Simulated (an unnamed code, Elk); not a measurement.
# TlF: near-edge spectrum at the F K edge

```
CELL_PARAMETERS angstrom
-1.88550 1.88550 3.05750
1.88550 -1.88550 3.05750
1.88550 1.88550 -3.05750
ATOMIC_POSITIONS crystal
Tl 0.00000 0.00000 0.00000
F 0.50000 0.50000 0.00000
```

Atoms are numbered in the order listed.

The cell comes from COD entry 1542071, which wasn't checked; take it as a given geometry.

Spin–orbit coupling is left out, though it moves levels of the heavy atoms by tenths of an eV or more.

These are results of DFT, PBE, all-electron APW+lo, Dirac cores, scalar-relativistic bands in Elk 11.2.3 with local patches, not measurements.

The runs use a Γ-centred 9×9×9 k mesh, Fermi–Dirac smearing of 0.272 eV, R·Kmax = 8 on the mean sphere radius, lmax = 10, no spin polarisation; the unnamed code's LAPW agrees with Elk's plain run of this crystal within 0.15 eV in the gap (where the two part, Elk's levels and gaps are left out).

The F 1s shell is put among the bands by a local orbital, and Im ε is summed over dipole transitions between independent particles: no core hole and no many-body shifts, Lorentzian width 0.27 eV, then smoothed by a Gaussian of σ = 0.45 eV. The mean is that of the xx, yy and zz components. Energies count from the threshold (the core level to the lowest empty state), 655 eV on the Kohn–Sham scale; measured edges lie higher. Heights depend on the basis. Peak positions grow less certain, by 1 to 2 eV, past some 12 eV over an onset, and fine ripples come from the finite k mesh.

Intensity scaled to 100 at the maximum of the mean:

| E − threshold (eV) | mean | E ∥ x | E ∥ y | E ∥ z |
| --- | --- | --- | --- | --- |
| -1.4 | 4 | 3 | 3 | 5 |
| -0.7 | 6 | 6 | 6 | 8 |
| -0.1 | 15 | 12 | 12 | 22 |
| 0.5 | 40 | 26 | 26 | 67 |
| 1.2 | 71 | 49 | 49 | 114 |
| 1.8 | 84 | 77 | 77 | 96 |
| 2.4 | 85 | 92 | 92 | 72 |
| 3.1 | 86 | 95 | 95 | 68 |
| 3.7 | 86 | 98 | 98 | 63 |
| 4.3 | 88 | 107 | 107 | 50 |
| 5.0 | 77 | 99 | 99 | 31 |
| 5.6 | 54 | 73 | 73 | 16 |
| 6.2 | 33 | 46 | 46 | 9 |
| 6.9 | 20 | 26 | 26 | 6 |
| 7.5 | 13 | 16 | 16 | 6 |
| 8.1 | 11 | 12 | 12 | 10 |
| 8.8 | 14 | 10 | 10 | 20 |
| 9.4 | 19 | 11 | 11 | 33 |
| 10.1 | 21 | 12 | 12 | 37 |
| 10.7 | 25 | 14 | 14 | 46 |
| 11.3 | 36 | 19 | 19 | 69 |
| 12.0 | 44 | 26 | 26 | 79 |
| 12.6 | 48 | 33 | 33 | 79 |
| 13.2 | 55 | 41 | 41 | 84 |
| 13.9 | 58 | 48 | 48 | 78 |
| 14.5 | 63 | 57 | 57 | 74 |
| 15.1 | 82 | 80 | 80 | 86 |
| 15.8 | 98 | 102 | 102 | 91 |
| 16.4 | 95 | 98 | 98 | 89 |
| 17.0 | 74 | 71 | 71 | 80 |
| 17.7 | 50 | 45 | 45 | 59 |

Q: List the distinct peaks of the mean spectrum (prominence of 5 units or more within this range), on the full energy grid.

A: 4.3 eV (88), 15.9 eV (100).

Wall times with 2 atoms in the input: unnamed code, 27 s on one thread of Intel Xeon 6975P-C (Granite Rapids). The times give a sense of scale. Some hosts were shared, and the unnamed code was a development build.
